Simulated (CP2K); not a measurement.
## TiS2 in CP2K: convergence with cutoff ry

Crystal: TiS2.

```
CELL_PARAMETERS angstrom
3.41200 0.00000 0.00000
-1.70600 2.95488 0.00000
0.00000 0.00000 5.69500
ATOMIC_POSITIONS crystal
Ti 0.00000 0.00000 0.00000
S 0.66667 0.33333 0.75000
S 0.33333 0.66667 0.25000
```

```yaml
Program: CP2K 2026.2
Task: single point
Functional: PBE
Potentials_or_basis: POTENTIAL_UZH Ti GTH-PBE-q12, S GTH-PBE-q6; DZVP-MOLOPT-PBE-GTH basis
Density_cutoff: 1225 eV
k_mesh: 7 × 7 × 4
Occupations: fermi-dirac, width 0.0259 eV
Spin: no spin polarisation
```

These are the settings of the first run; the series varies cutoff ry, with any setting tied to it.

Hardware: 1 thread of Intel(R) Xeon(R) Processor @ 2.70GHz, on a shared host.

```tsv
cutoff ry	energy less the tightest run, at zero smearing (meV/atom)	pressure (GPa)	largest force (eV/Å)	SCF cycles	CPU time (s)	peak memory (GiB)
90 Ry	16.11	-0.57	0.052	17	37	0.24
140 Ry	-19.91	1.01	0.093	17	37	0.25
190 Ry	1.97	0.59	0.091	17	31	0.26
250 Ry	-0.06	0.53	0.092	17	41	0.28
320 Ry	-0.02	0.54	0.092	17	57	0.3
380 Ry	-0.03	0.54	0.092	17	36	0.32
450 Ry	-0.01	0.54	0.092	17	35	0.32
560 Ry	0.01	0.54	0.092	17	40	0.37
720 Ry	0.00	0.54	0.092	17	51	0.44
```

Against the tightest run, the energy stays within 1 meV/atom from 250 Ry on; the pressure stays within 0.1 GPa from 190 Ry on; the largest force stays within 0.005 eV/Å from 140 Ry on. The tightest run that finished is the yardstick and may itself not be fully converged.

Caveat, for the tightest run too: the basis of atomic orbitals isn't converged, which shifts pressures, moduli and gaps.
